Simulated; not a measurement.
## Li2O

Method: r²SCAN, scalar-relativistic; no spin polarisation; PAW, 500 eV, 8×8×8 k-mesh; PAW files: the program's generated set soft_2.

```
Li O
1.0
     0.00000    2.28656    2.28656
     2.28656    0.00000    2.28656
     2.28656    2.28656    0.00000
Li O
2 1
Direct
  0.25000 0.25000 0.25000
  0.75000 0.75000 0.75000
  0.00000 0.00000 0.00000
```

The chain of runs began from a cell as deposited in COD, expanded in volume.

(1) What is the high-frequency dielectric tensor ε∞ (density-functional perturbation theory, local fields included)?

(2) What is the static dielectric tensor, the lattice's part included?

(3) List the optical modes at the zone centre without the LO–TO term, with degeneracy and infrared intensity.

(4) Where do the optical modes lie for q → 0 along (0.00, 0.00, 1.00), with the long-range field?

(5) Where do the optical modes lie for q → 0 along (0.00, 1.00, 0.00), with the long-range field?

Answers:

(1) 2.74 (isotropic)

(2) 6.99 (isotropic)

(3) 
| ω (cm⁻¹) | degeneracy | IR intensity ((D/Å)²/u) |
| --- | --- | --- |
| 459 | 3 | 30.12 |
| 546 | 3 | 0.00 |

(4) 459 (×2), 546 (×3), 734 cm⁻¹.

(5) 459 (×2), 546 (×3), 734 cm⁻¹.

An ε∞ of 2.74 means a refractive index of √ε∞ = 1.65 below the gap, far above the lattice modes.

With one infrared-active mode the Lyddane–Sachs–Teller relation ties the modes to the static constant, ε0 = 6.99, which is built from the same mode and Born charges: ω_LO = ω_TO √(ε0/ε∞) = 459.1 × √(6.99/2.74) = 734 cm⁻¹, and the run has a mode at 734 cm⁻¹.

The mean Born charge of Li is 0.90 against a formal +1. 

Semilocal functionals make the gap too small and so ε∞ somewhat too large.

The lattice supplies more than half of the static dielectric response of Li2O, as expected of a strongly ionic wide-gap oxide. Its filled, tightly held O 2p shell limits the electronic part to 2.74, while the motion of Li against O carries a large dipole and raises the total to 6.99. The same dipole sets up the macroscopic field that stiffens the longitudinal branch from 459 to 734 cm⁻¹.

The 546 cm⁻¹ mode does not shift because it is even under inversion: the two Li sublattices move against each other with O at rest, so their dipoles cancel. It is Raman-active instead. The Li Born charge of 0.90 suggests nearly ionic bonding with little dynamic charge transfer. Because Li sits on a tetrahedral site in the antifluorite structure, its charge tensor is isotropic, and the mean conceals no directional spread. Real frequencies at the zone centre do not establish dynamical stability across the rest of the Brillouin zone.

Wall-clock times: r2SCAN single point (3 atoms), 12 s; r2SCAN phonon run, 61 s. They ran on 4 threads of Intel Xeon at 2.5 GHz (Skylake/Cascade Lake). Launch command: `dft run input.yaml --threads 4 --pin off --max-ram 7168MiB --backend cpu --events-out ev --progress --plain --runs-dir out`. Each time covers all that its run computed. The hosts were shared, so the times are rough. The program was a development build.
